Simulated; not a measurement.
## Li2MnO2: do energies and stresses tell the same story?

All numbers below come from DFT PBE, scalar-relativistic, plane waves, PAW.

Plane waves to 420 eV, a k mesh through Γ of 12×12×6 on the computed 5-atom cell and Gaussian smearing (0.02 eV); collinear spin from starting moments 0 0 4.6 0.15 0.15 μB.

Relaxed cell: P-3m1, a = 3.203 Å, b = 3.203 Å, c = 5.300 Å, α = 90.00°, β = 90.00°, γ = 120.00°, 5 atoms in the primitive cell. Whether it is the stable form of this composition wasn't checked.

Energies at zero smearing and pressures from the stress tensor, at volumes with shape and atoms relaxed:
```csv
V (Å³/atom),E − E(first) (meV/atom),P (GPa)
8.288,0.00,17.75
8.571,-26.28,12.19
8.854,-43.49,7.46
9.136,-53.01,3.44
9.419,-55.94,0.00
9.701,-53.32,-2.90
9.984,-46.00,-5.32
10.361,-30.37,-7.84
```

Check P = −dE/dV between neighbouring volumes, and get the bulk modulus from the pressures alone.

With 1 eV/Å³ = 160.2 GPa:
| middle V (Å³/atom) | −ΔE/ΔV (GPa) | mean P (GPa) |
| --- | --- | --- |
| 8.430 | 14.904 | 14.973 |
| 8.712 | 9.757 | 9.827 |
| 8.995 | 5.396 | 5.449 |
| 9.277 | 1.661 | 1.719 |
| 9.560 | -1.481 | -1.449 |
| 9.842 | -4.154 | -4.112 |
| 10.172 | -6.644 | -6.580 |

The two differ by 0.07 GPa at most. The mean of two end pressures misses the average over a step by about ΔV² P″/12, up to 0.08 GPa here; with that taken off 0.01 GPa remains. Around V = 9.419 Å³/atom, the two neighbours give B = −V ΔP/ΔV = 9.419 × 6.34 / 0.565 = 105.6 GPa, against B0 = 104.0 GPa from the Birch–Murnaghan fit of the energies.

The cell holds one magnetic atom, so it can only be ferromagnetic; an antiferromagnetic order may lie lower.

Only this magnetic start was tried.

Cost: 9 runs of about 22 core-minutes in all, on Intel Xeon Processor @ 2.50GHz (Skylake/Cascade Lake) (shared hosts).